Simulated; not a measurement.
Take a crystal in which Ga has been replaced by In on all its sites, with the cell rescaled by a rough guess (in some cases also distorted within its space group) and nothing relaxed:

```cif
data_structure
_symmetry_space_group_name_H-M 'P 1'
_symmetry_Int_Tables_number 1
_cell_length_a 8.3520
_cell_length_b 8.3520
_cell_length_c 8.3520
_cell_angle_alpha 60.000
_cell_angle_beta 60.000
_cell_angle_gamma 60.000
_cell_volume 411.95
loop_
_atom_site_label
_atom_site_type_symbol
_atom_site_fract_x
_atom_site_fract_y
_atom_site_fract_z
_atom_site_occupancy
Rb1 Rb 0.75000 0.75000 0.75000 1
Rb2 Rb 0.25000 0.25000 0.25000 1
Rb3 Rb 0.50000 0.50000 0.50000 1
In1 In 0.00000 0.00000 0.00000 1
Br1 Br 0.77566 0.22434 0.22434 1
Br2 Br 0.22434 0.22434 0.77566 1
Br3 Br 0.22434 0.77566 0.77566 1
Br4 Br 0.22434 0.77566 0.22434 1
Br5 Br 0.77566 0.22434 0.77566 1
Br6 Br 0.77566 0.77566 0.22434 1
```

The calculation used an electronic-structure code, DFT PBEsol, scalar-relativistic, plane waves, PAW.

Plane waves to 420 eV, a k mesh through Γ of 4×4×4 on the computed 10-atom cell and Gaussian smearing (0.02 eV); no spin polarisation.

(1) What pressure does the cell carry?

(2) Is it a metal on this mesh?

(3) What is its energy against the elements in their standard states?

Answers

(1) The pressure is -0.3 GPa (positive in compression), so the cell would hardly change its volume.

(2) No: the gap is 2.65 eV, the least direct gap 2.65 eV.

(3) -1.339 eV/atom at this unrelaxed geometry, with the elements in the same functional.

Cost: 1 run of about 0.14 core-minutes, on Arm Neoverse V2 (shared hosts).